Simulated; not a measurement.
## CuPd under changes of volume

One of the cells (13.408 Å³/atom); the others are scaled copies at fixed shape and fractional positions:

```
CELL_PARAMETERS angstrom
1.35458 0.78207 4.21895
-1.35458 0.78207 4.21895
0.00000 -1.56413 4.21895
ATOMIC_POSITIONS crystal
Pd 0.50000 0.50000 0.50000
Cu 0.00000 0.00000 0.00000
```

The cell comes from a database or a generator and needn't be the stable form of this composition.

| Quantity | Value |
| --- | --- |
| Program | unnamed code |
| Functional | LDA |
| Potentials or basis | built-in PAW |
| Cutoff | 420 eV (not typed: the program's choice for these potentials) |
| k mesh | 11 × 11 × 11 |
| Occupations | fermi-dirac, width 0.05 eV |
| Spin | no spin polarisation |

| volume (Å³/atom) | energy over the lowest point (meV/atom) | pressure (GPa) |
| --- | --- | --- |
| 12.604 | 0.00 | 1.5 |
| 12.872 | 1.19 | -2.8 |
| 13.140 | 9.12 | -6.5 |
| 13.408 | 22.96 | -9.8 |
| 13.676 | 41.96 | -12.7 |
| 13.945 | ? | ? |
| 14.213 | 92.94 | -17.4 |

Problem. What does the run at 13.945 Å³/atom give?

Solution. Energy over the lowest point 65.49 meV/atom; pressure -15.2 GPa.

Worked out: A Birch-Murnaghan fit of order 3 (a polynomial in V^(-2/3)) to the other rows has its minimum at 12.69 Å³/atom with B0 = V·E''(V) = 209 GPa and B' = 5.4 at fixed shape and positions, which overstates the stiffness. It gives 65.53 meV/atom at 13.945 Å³/atom, against the run's 65.49, and -dE/dV = -15.3 GPa, against -15.2.

Energies are extrapolated to zero smearing.

Caveats: the PAW data sets come from PBE, with cores solved anew for the run's functional, which leaves a small shift of forces and pressure.

Cost: 7 timed runs behind this (LDA single point; inputs of 2 atoms) took 5.3 to 7.8 s of wall time each (median 5.7 s), on one thread of Intel Xeon at 2.3 GHz. Launch command: `dft run input.yaml --threads 1 --pin off --max-ram 3584MiB --backend cpu --events-out ev --progress --plain --runs-dir out`. The hosts were shared, and the program was a development build.
